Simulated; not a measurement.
Crystal: BiClO.

```
CELL_PARAMETERS angstrom
3.88551 0.00000 0.00000
0.00000 3.88551 0.00000
0.00000 0.00000 7.34890
ATOMIC_POSITIONS crystal
Bi 0.00000 0.50000 0.67096
Bi 0.50000 0.00000 0.32904
Cl 0.50000 0.00000 0.85280
Cl 0.00000 0.50000 0.14720
O 0.50000 0.50000 0.50000
O 0.00000 0.00000 0.50000
```

| Property | Result |
| --- | --- |
| Program | unnamed code |
| Task | relaxation of cell and atoms |
| Functional | PBE |
| Potentials or basis | built-in PAW |
| Cutoff | 420 eV (not typed: the program's choice for these potentials) |
| k mesh | 7 × 7 × 4 |
| Occupations | fermi-dirac, width 0.05 eV |
| Spin | no spin polarisation |

At the start: volume 18.49 Å³/atom.

Problem. Where does the relaxation end?

Solution. It ends after 14 steps and the volume is 20.67 Å³/atom (+11.8 %); space group P4/nmm (No. 129, to 0.05 Å).

The path:
```csv
step,energy change (eV),largest force (eV/Å),volume (Å³)
1,0.0000,0.3372,110.95
2,-0.0386,0.1679,118.93
3,-0.0598,0.0852,117.07
4,-0.0628,0.0736,117.96
5,-0.0653,0.0208,118.90
6,-0.0649,0.0035,119.30
7,-0.0857,0.0041,119.30
8,-0.0866,0.0034,121.26
9,-0.0856,0.0104,122.38
10,-0.0851,0.0052,122.67
11,-0.0916,0.0068,122.67
12,-0.0909,0.0025,123.51
13,-0.0902,0.0010,124.04
14,-0.0924,0.0005,124.04
```

Final structure:
```cif
data_structure
_symmetry_space_group_name_H-M 'P 1'
_symmetry_Int_Tables_number 1
_cell_length_a 3.9108
_cell_length_b 3.9108
_cell_length_c 8.1102
_cell_angle_alpha 90.000
_cell_angle_beta 90.000
_cell_angle_gamma 90.000
_cell_volume 124.04
loop_
_atom_site_label
_atom_site_type_symbol
_atom_site_fract_x
_atom_site_fract_y
_atom_site_fract_z
_atom_site_occupancy
Bi1 Bi 0.00000 0.50000 0.65754 1
Bi2 Bi 0.50000 0.00000 0.34246 1
Cl1 Cl 0.50000 0.00000 0.82910 1
Cl2 Cl 0.00000 0.50000 0.17090 1
O1 O 0.50000 0.50000 0.50000 1
O2 O 0.00000 0.00000 0.50000 1
```

The cell as given is a measured one (18.49 Å³/atom); PBE puts the equilibrium volume +11.8 % from it, thermal expansion not counted.

Caveat: the plane-wave basis is chosen anew once the cell has moved, so the energies of steps on either side of that aren't comparable; the volume moved by +12 % from the deposited cell, more than functionals usually miss.

Time and hardware: the PBE cell relaxation behind this (6 atoms in its input) took 33 s (wall time) on 2 threads of Intel Xeon Platinum 8488C (Sapphire Rapids), with a peak memory of 0.53 GiB. The command was `dft run input.yaml --threads 2 --pin off --max-ram 5632MiB --backend cpu --events-out ev --progress --plain --runs-dir out`. The host was shared, and the program was a development build.
